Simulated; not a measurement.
## Point defect: N interstitial in TiGe2

These are results of DFT PBE, scalar-relativistic, plane waves, PAW, not measurements. (420 eV cutoff, 4×4×4 k-mesh, shifted by half a step, Gaussian smearing of 0.10 eV, no spin polarisation)

Host crystal, relaxed:

```
Ti Ge
1.0
     0.00000    4.41384    4.33067
     2.53528    0.00000    4.33067
     2.53528    4.41384    0.00000
Ti Ge
2 4
Cartesian
  0.0000 0.0000 0.0000
  1.2676 2.2069 2.1653
  2.5353 4.4138 5.7926
  2.5353 4.4138 2.8687
  3.8029 6.6208 5.0341
  3.8029 6.6208 7.9580
```

Supercell of 24 atoms, rows in host cell vectors: -1 0 2; 0 -1 -1; 2 -1 -1. Atoms relax at the host's cell, keeping the symmetry that the supercell leaves at the site. The cell is small, so energies carry finite-size errors of tenths of an eV. The host is a metal. Atoms are taken from and returned to the elements' standard states.

A cell with an odd number of electrons and no spin polarisation is a metal by construction and may be lower with spin.

Defect: N interstitial set at (0.036, 0.292, 0.708) of the host cell. Before relaxation its nearest neighbours are 1 Ge at 1.81 Å, 1 Ti at 1.81 Å, 1 Ti at 1.82 Å, 1 Ge at 1.84 Å.

| charge | E_f at the valence band top (eV) | moment (μB) | largest move (Å) | atoms near the site |
| --- | --- | --- | --- | --- |
| 0 | 1.51 | 0.00 | 0.24 | 1 Ti at 1.90 Å, 1 Ti at 1.94 Å, 1 Ge at 1.97 Å, 1 Ge at 2.01 Å, 1 Ge at 2.87 Å, 1 Ge at 2.89 Å, 1 Ge at 2.91 Å, 1 Ge at 2.92 Å |

Cost: 2 runs of about 11 core-minutes in all, on AMD EPYC 9R45 (Zen 5) (shared hosts).